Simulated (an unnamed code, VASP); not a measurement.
# Ga36N37 (start site: N_i (6-fold void)) in two plane-wave programs

Aim: how closely do two programs agree when they are given the same cell, functional and k mesh? Of the first pair: The structure shown is the start of the unnamed-code relaxation below; VASP solves that cell, so the two are compared at the walk's first step.

Calculated with the unnamed code; plane waves, with VASP 6.6.1 beside it; r2SCAN.

## (1) Starting point

The cell holds 73 atoms: 36 Ga and 37 N. Its edges and angles: a = 9.550 Å, b = 9.550 Å, c = 10.368 Å, α = 90.0°, β = 90.0°, γ = 120.0°. It derives from GaN (GaN (P6_3mc)). Nearest the centre at fractional (0.721, 0.776, 0.344): N73 at 0.05 Å, N57 at 1.83 Å, Ga33 at 1.84 Å, N70 at 1.86 Å, Ga34 at 1.87 Å, N69 at 1.90 Å, Ga21 at 1.91 Å, Ga30 at 2.90 Å. The cell carries charge +1.

Coordinates:

```xyz
73
Lattice="9.5498 0.0000 0.0000 -4.7749 8.2704 0.0000 0.0000 0.0000 10.3677" Properties=species:S:1:pos:R:3 pbc="T T T"
Ga    1.6140    0.9600    2.5700
Ga   -0.0090    1.8630    5.1370
Ga    1.5490    0.9110    7.7960
Ga   -0.0210    1.8700    0.0273
Ga    0.0360    3.6540    2.5600
Ga   -1.5990    4.5470    5.1930
Ga   -0.0410    3.6570    7.7920
Ga   -1.5520    4.5980   10.3320
Ga   -1.5750    6.4750    2.6070
Ga   -3.1790    7.3030    5.1900
Ga   -1.6180    6.4400    7.8130
Ga   -3.2070    7.3120   10.3450
Ga    4.8240    0.9290    2.5870
Ga    3.2170    1.8150    5.1500
Ga    4.7980    0.9240    7.8150
Ga    3.1490    1.8360   10.3260
Ga    3.1490    3.6750    2.5510
Ga    1.5510    4.6230    5.1850
Ga    3.1520    3.6600    7.7360
Ga    1.5930    4.6430    0.0083
Ga    1.5630    6.4540    2.5520
Ga   -0.0050    7.3080    5.2030
Ga    1.5620    6.4010    7.7460
Ga   -0.0410    7.3500    0.0243
Ga    7.9660    0.8880    2.5490
Ga    6.3870    1.8260    5.2230
Ga    7.9320    0.9610    7.7730
Ga    6.3520    1.8710   10.3290
Ga    6.3720    3.6260    2.5920
Ga    4.7850    4.6390    5.1990
Ga    6.3520    3.7220    7.7850
Ga    4.7320    4.5730   10.3500
Ga    4.7320    6.4110    2.5740
Ga    3.2040    7.3130    5.2030
Ga    4.7730    6.4350    7.8210
Ga    3.2030    7.3970    0.0003
N     1.5680    0.9230    4.5840
N    -0.0140    1.7970    1.9740
N     1.6330    0.8930    9.7150
N    -0.0300    1.7990    7.1400
N    -0.0230    3.7200    4.5370
N    -1.6120    4.5730    1.9080
N    -0.0050    3.7010    9.7670
N    -1.6200    4.5850    7.0920
N    -1.6160    6.3990    4.5130
N    -3.1590    7.3240    1.9820
N    -1.5880    6.3850    9.7410
N    -3.2170    7.3530    7.1690
N     4.7560    0.9410    4.5810
N     3.1450    1.8380    1.9810
N     4.8180    0.9010    9.7430
N     3.1780    1.8030    7.0970
N     3.1680    3.6590    4.5850
N     1.6200    4.6150    1.9120
N     3.1400    3.7010    9.7230
N     1.5500    4.5690    7.1410
N     1.6090    6.4340    4.4940
N     0.0480    7.3400    1.9580
N     1.6290    6.4510    9.6980
N     0.0350    7.3330    7.1020
N     7.9480    0.9610    4.5650
N     6.3190    1.8480    1.9370
N     7.9550    0.9490    9.6840
N     6.3790    1.8860    7.1380
N     6.4060    3.6840    4.5100
N     4.7790    4.5490    1.9280
N     6.3440    3.7100    9.6960
N     4.7340    4.5720    7.1500
N     4.8180    6.4550    4.5300
N     3.1660    7.3880    1.9780
N     4.7820    6.4110    9.7690
N     3.2130    7.3300    7.1670
N     3.1590    6.3700    3.5610
```

## (2) the unnamed code: relaxation, r2SCAN

The unnamed code runs on its PAW soft_1 files.

The two programs are compared at the cell with which this relaxation starts, whose forces are those of its first step.

Input file input.yaml:

```yaml
crystal:
  lattice:
    - [3.18327261, 0.0, 0.0]
    - [-1.5916363, 2.75679494, 0.0]
    - [0.0, 0.0, 5.18383173]
  atoms:
    - { symbol: Ga, position: [0.666667, 0.333333, 0.499106] }
    - { symbol: Ga, position: [0.333333, 0.666667, 0.999106] }
    - { symbol: "N", position: [0.666667, 0.333333, 0.875894] }
    - { symbol: "N", position: [0.333333, 0.666667, 0.375894] }
  supercell: [3, 3, 2]
  defects:
    - { interstitial: { symbol: "N", position: [0.72109, 0.775513, 0.34375] } }
total_charge: 1
basis:
  ecutwfc: 500
  xc_grid: 2
hamiltonian:
  xc: r2scan
  pseudopotentials: { kind: paw, paw: { folder: soft_1 } }
kpoints:
  mp_grid: { grid: [1, 1, 1], shift: [0.25, 0.25, 0.25] }
scf:
  occupations: { method: fixed }
  max_iter: 100
output:
  forces: true
  charged_corrections:
    epsilon: [5.83, 5.83, 6.02]
    static_epsilon: [10.1, 10.1, 11.19]
    defect_position: [0.72109, 0.775513, 0.34375]
relax:
  f_tol: 0.02
  max_steps: 60
  random_displacement: { amplitude: 0.05, seed: 4265 }
checkpoint:
  write: "../qp1.relax.run"
  compress: false
  write_wavefunctions: true
  write_every: 100000
```

Command:

```console
> dft run input.yaml --threads 32 --pin off --max-ram 84787MiB --backend cuda --events-out ev --progress --plain --runs-dir out --max-vram 78GiB
```

Numbers of over 12 decimals in the logs are rounded to 6 here.

Output:

```text
Engine: dft, aarch64-unknown-linux-gnu
Pseudopotentials: kind: paw
Pseudopotential: Ga, paw, valence charge 13, recommended cutoff 500 eV (meta_gga), soft_1/Ga.paw
Pseudopotential: N, paw, valence charge 5, recommended cutoff 500 eV (meta_gga), soft_1/N.paw
Functional definition: r2SCAN
  parameter k0 = 0.174
  parameter k1 = 0.065
  parameter a1 = 4.9479
  exchange = r2scan_x(k0 = k0, k1 = k1, a1 = a1)
  correlation = r2scan_c
[...]
Crystal: 73 atoms, lattice volume = 818.845 Å³
Basis set: ecut = 500 eV, 20899 PW (Γ), exchange–correlation on 144×144×160 points (8 copies of the dense FFT grid, shifted against one another)
Bands: 399, of which v1, the nominal top of the filled ones, is band 326 counted from 1 (325 counted from 0)
Symmetry: 1 space group operations
k-points: 1
Non-local potential: Ga, projectors of the file, l = 0: 2, l = 1: 2, l = 2: 3, l = 3: 1
Non-local potential: N, projectors of the file, l = 0: 2, l = 1: 2, l = 2: 1
PAW form: soft (Blöchl's): semilocal exchange-correlation on the pseudo side does not see the compensation charge
PAW frozen core: Ga, regenerated for the run's functional (the file was generated under x = pbe(κ = 0.804, μ = 0.219515), c = pbe(β = 0.066725))
PAW frozen core: N, regenerated for the run's functional (the file was generated under x = pbe(κ = 0.804, μ = 0.219515), c = pbe(β = 0.066725))
PAW one-centre angular grid: Ga, 590 points (default); XC on 160 Gauss nodes
PAW one-centre angular grid: N, 302 points (default); XC on 160 Gauss nodes
Initial density: superposition of atomic densities (chi_scale 0.1, normalization cell, long waves kept (reshape's long-wave potential 0.27 eV rms))
Initial wavefunctions: pseudopotential atomic-orbital guess
[...]
Functional: x = r2scan, c = r2scan; τ floored in thin density (d = 2e-4 eV/Å³)
SCF iter   1: F=—  HF=-150756.635853 eV  |Δ(HF+E_count)|=         —  Δρ=1.22e-1  dr2=9.90e1  dr2_τ=1.02e1  Hψ=1059
preconditioner: auto → Resta (q_TF=auto, 2.627 Å⁻¹)  ε∞=4.4  [insulator: Δε(μ)=1.770 eV  Ē_g=17.952 eV  n_scr=236 (ndim 8)  ℏωp=33.1 eV  f_vac=0.000  ε∞_Penn≈4.4]
SCF iter   2: F=—  HF=-150735.459899 eV  |Δ(HF+E_count)|=    2.12e1  Δρ=5.41e-2  dr2=1.36e1  dr2_τ=1.55e0  Hψ=767
[...]
SCF iter  10: F=-150736.043954 eV  HF=-150736.043957 eV  |Δ(HF+E_count)|=   1.62e-6  Δρ=2.36e-5  dr2=3.79e-6  dr2_τ=6.36e-7  Hψ=1237
SCF 1 converged in 10 iterations: F = -150736.043954 eV  dr2 = 3.79e-6
  greatest PAW one-centre occupation: 0.995 electrons in one spin orbital (limit 2), on the Ga atom at site 65 (counted from 0), in its partial waves of l = 2
relax step   1: F+E_penalty+E_count = -150736.04395359 eV  Δ(F+E_penalty+E_count) = +0.000e0 eV  max|allowed force component| = 4.473e0 eV/Å  Δτ_max = 0.0000 Å  (10 SCF iters, dr2 threshold 1.00e-5 eV, accepted)
[... from here on, the SCF cycles and remarks between the steps are left out ...]
relax step   2: F+E_penalty+E_count = -150738.45969701 eV  Δ(F+E_penalty+E_count) = -2.416e0 eV  max|allowed force component| = 2.235e0 eV/Å  Δτ_max = 0.0893 Å  (7 SCF iters, dr2 threshold 1.00e-4 eV, accepted)
relax step   3: F+E_penalty+E_count = -150739.48034559 eV  Δ(F+E_penalty+E_count) = -1.021e0 eV  max|allowed force component| = 6.044e-1 eV/Å  Δτ_max = 0.2000 Å  (7 SCF iters, dr2 threshold 1.00e-4 eV, accepted)
relax step   4: F+E_penalty+E_count = -150739.72990881 eV  Δ(F+E_penalty+E_count) = -2.496e-1 eV  max|allowed force component| = 1.198e0 eV/Å  Δτ_max = 0.1056 Å  (7 SCF iters, dr2 threshold 2.67e-5 eV, accepted)
relax step   5: F+E_penalty+E_count = -150740.05798477 eV  Δ(F+E_penalty+E_count) = -3.281e-1 eV  max|allowed force component| = 1.269e0 eV/Å  Δτ_max = 0.1950 Å  (7 SCF iters, dr2 threshold 1.00e-4 eV, accepted)
relax step   6: F+E_penalty+E_count = -150740.31251711 eV  Δ(F+E_penalty+E_count) = -2.545e-1 eV  max|allowed force component| = 2.337e0 eV/Å  Δτ_max = 0.1904 Å  (6 SCF iters, dr2 threshold 1.00e-4 eV, accepted)
relax step   7: F+E_penalty+E_count = -150741.05083693 eV  Δ(F+E_penalty+E_count) = -7.383e-1 eV  max|allowed force component| = 1.626e0 eV/Å  Δτ_max = 0.2000 Å  (6 SCF iters, dr2 threshold 1.00e-4 eV, accepted)
relax step   8: F+E_penalty+E_count = -150741.47465691 eV  Δ(F+E_penalty+E_count) = -4.238e-1 eV  max|allowed force component| = 2.010e0 eV/Å  Δτ_max = 0.1957 Å  (6 SCF iters, dr2 threshold 1.00e-4 eV, accepted)
relax step   9: F+E_penalty+E_count = -150741.78439837 eV  Δ(F+E_penalty+E_count) = -3.097e-1 eV  max|allowed force component| = 3.364e-1 eV/Å  Δτ_max = 0.1577 Å  (8 SCF iters, dr2 threshold 1.00e-4 eV, accepted)
relax step  10: F+E_penalty+E_count = -150741.62037141 eV  Δ(F+E_penalty+E_count) = +1.640e-1 eV  max|allowed force component| = 2.002e0 eV/Å  Δτ_max = 0.2000 Å  (8 SCF iters, dr2 threshold 7.07e-6 eV, rejected (line search))
relax step  11: F+E_penalty+E_count = -150741.90006405 eV  Δ(F+E_penalty+E_count) = -1.157e-1 eV  max|allowed force component| = 4.219e-1 eV/Å  Δτ_max = 0.0825 Å  (10 SCF iters, accepted)
relax step  12: F+E_penalty+E_count = -150741.95924238 eV  Δ(F+E_penalty+E_count) = -5.918e-2 eV  max|allowed force component| = 9.701e-1 eV/Å  Δτ_max = 0.0975 Å  (7 SCF iters, dr2 threshold 1.11e-5 eV, accepted)
relax step  13: F+E_penalty+E_count = -150742.01869444 eV  Δ(F+E_penalty+E_count) = -5.945e-2 eV  max|allowed force component| = 7.529e-1 eV/Å  Δτ_max = 0.0655 Å  (6 SCF iters, dr2 threshold 1.00e-4 eV, accepted)
relax step  14: F+E_penalty+E_count = -150742.09280120 eV  Δ(F+E_penalty+E_count) = -7.411e-2 eV  max|allowed force component| = 8.736e-1 eV/Å  Δτ_max = 0.1945 Å  (7 SCF iters, dr2 threshold 1.00e-4 eV, accepted)
relax step  15: F+E_penalty+E_count = -150742.07731138 eV  Δ(F+E_penalty+E_count) = +1.549e-2 eV  max|allowed force component| = 6.129e-1 eV/Å  Δτ_max = 0.1727 Å  (7 SCF iters, dr2 threshold 1.00e-4 eV, rejected (line search))
relax step  16: F+E_penalty+E_count = -150742.11559769 eV  Δ(F+E_penalty+E_count) = -2.280e-2 eV  max|allowed force component| = 2.480e-1 eV/Å  Δτ_max = 0.0864 Å  (10 SCF iters, accepted)
relax step  17: F+E_penalty+E_count = -150742.13970583 eV  Δ(F+E_penalty+E_count) = -2.411e-2 eV  max|allowed force component| = 1.041e-1 eV/Å  Δτ_max = 0.0381 Å  (7 SCF iters, dr2 threshold 4.96e-6 eV, accepted)
relax step  18: F+E_penalty+E_count = -150742.14296986 eV  Δ(F+E_penalty+E_count) = -3.264e-3 eV  max|allowed force component| = 5.474e-2 eV/Å  Δτ_max = 0.0160 Å  (6 SCF iters, dr2 threshold 8.74e-7 eV, accepted)
relax step  19: F+E_penalty+E_count = -150742.14396273 eV  Δ(F+E_penalty+E_count) = -9.929e-4 eV  max|allowed force component| = 1.647e-2 eV/Å  Δτ_max = 0.0165 Å  (6 SCF iters, dr2 threshold 5.28e-7 eV, accepted)
relax step  20: F+E_penalty+E_count = -150742.14396288 eV  Δ(F+E_penalty+E_count) = -1.565e-7 eV  max|allowed force component| = 1.646e-2 eV/Å  Δτ_max = 0.0000 Å  (3 SCF iters, accepted)
[...]
NSCF: frozen V_eff on 1 k-points
the band table was solved once a step of the walk had ended and its energy, with any forces and stress, was formed, with the checks that follow a solve (1897 applications of the Hamiltonian). They found nothing against the state; the energy, forces and stress were not computed again (output.eigenvalues in the input reference)
[...]
iter 1 solved again at ethr=7.88e-12 eV; its pass at ethr=3.10e-3 eV (dr2=5.14e-8 eV) is discarded
SCF iter   1: F=—  HF=-150742.143963 eV  |Δ(HF+E_count)|=         —  Δρ=2.80e-6  dr2=5.14e-8  dr2_τ=4.20e-9  Hψ=1433
[...]
SCF iter   2: F=-150742.143963 eV  HF=-150742.143963 eV  |Δ(HF+E_count)|=   9.58e-9  Δρ=1.66e-6  dr2=2.10e-8  dr2_τ=2.37e-9  Hψ=1057
SCF 21 converged in 2 iterations: F = -150742.143963 eV  dr2 = 2.10e-8
[...]
NSCF: frozen V_eff on 1 k-points
the band table was solved once a step of the walk had ended and its energy, with any forces and stress, was formed, with the checks that follow a solve (1422 applications of the Hamiltonian). They found nothing against the state; the energy, forces and stress were not computed again (output.eigenvalues in the input reference)
SCF converged after 2 iterations
Free energy (F): -150742.143963 eV
Harris-Foulkes:  -150742.143963 eV  (|F-HF|=1.05e-9)
Internal energy: -150742.143963 eV  (E = F + TS)
E sigma→0 (E₀):  -150742.143963 eV
Fermi energy:    10.480392 eV
--- Per-component energies (eV) ---
  E_band       = -494.435923
  E_kinetic    = 8786.698479
  E_local      = -51071.481608  (includes V_loc(G=0)·N_el)
  E_nonlocal   = -1873.349332
  E_hartree    = 32397.847112
  E_xc         = -4223.933759
  E_vxc        = -5116.117261  (∫ρ·V_xc dr)
  E_paw        = -77219.835342  (= ΣΔE_a)
  E_vpaw       = -16295.162434  (= ΣTr[D̂ρ^β])
  E_aug_tail   = 0.000883  (compensation charges beyond the density's cutoff)
  E_vtau       = 279.280376  (kinetic-family band-sum trace: ∫τ·v_τ [+ j·A + Jᵃ·Aᵃ] dr)
  E_ewald      = -57513.486148
  E_core_change = -24.604250  (= ΣΔE_core)
  E_smearing   = -0.000000  (= −TS)
  E_closure    = 0.000000  (closes the sum)
  E_deformation_potential = 18.227233  (in the stress; not in F)
  Σ components = -150742.143963   (vs F -150742.143963, Δ=0.00e0)
--- Forces (eV/Å), atoms counted from 1 ---
  atom   1  Ga     0.00077555    -0.00520138    -0.00090878
  atom   2  Ga    -0.00014311    -0.00190519    -0.00148112
  atom   3  N     -0.00068556     0.00411303    -0.00179392
  atom   4  N     -0.00171095     0.00307959     0.00581187
  atom   5  Ga     0.00173136    -0.00125644     0.00356466
  atom   6  Ga     0.00362928    -0.00157094    -0.00577312
  [... 67 more lines of this table ...]
  max |Σ_I F_I| component: 1.35e-3 eV/Å
--- Charged-cell corrections in eV (Makov–Payne, q = +1.000 e, ε = [10.100, 10.100, 11.190]) ---
  F (periodic)     = -150742.143963  (uncorrected; the corrections below are reported, never added to it)
  E_corr1          = +0.209877  (monopole, q²α_M/2ε̄L, of the cell on which ε is isotropic)
  F Makov-Payne    = -150741.934086  (F + E_corr1; no measured alignment; for a localised charge, not one spread in a band: unchecked)
  no potential alignment in this run, which stands beside a crystal: run the host's input off dft write-host-input, and read the two finished runs by dft place-levels (neither reads a slab, a wire or a sheet, whose cell leaves a vacuum)
--- Band table (eV) ---
  k-point 0: bands = ["-12.1363", "-7.0703", "-6.8937", "-6.8614", "-6.7670", "-6.6328", "-6.6103", "-6.5145", "-6.4814", "-6.4463", "-6.3931", "-6.3720", "-6.3587", "-6.3382", "-6.3294", "-6.3015", "
--- Relaxed structure (20 steps of the walk, 18 accepted, 0 SCFs on fresh bases) ---
  F+E_penalty+E_count = -150742.14396288 eV   max|allowed force component| = 1.646e-2 eV/Å
  atoms:
    - { symbol: Ga, position: [0.216081, 0.106250, 0.252239] }
    - { symbol: Ga, position: [0.108635, 0.219999, 0.500953] }
    - { symbol: N, position: [0.218008, 0.108084, 0.439717] }
    - { symbol: N, position: [0.111499, 0.223981, 0.188727] }
    - { symbol: Ga, position: [0.220570, 0.109334, 0.751726] }
    - { symbol: Ga, position: [0.112202, 0.224327, 0.999109] }
  [... 67 more lines of this table ...]
```

It took 16 s on 1 × NVIDIA GB200 (shared by up to 2 runs) with 32 threads of Arm Neoverse V2, shared host; peak memory 1.8 GiB.

[end of part 1 of 2]

[Lines on the potential files, build, host, timing and source positions are cut from VASP's logs without a mark.]

[Logs are printed without paths, hosts, clocks, repeated set-up lines and the standing remarks that a program may print on its own settings, such as how far it seeks lower states.]

[Hosts, paths, dates, database ids (printed as entryN), source tags and the programs' standing remarks are cut or masked in the printed files.]

[VASP runs that did not converge can be left out without a line of their own.]
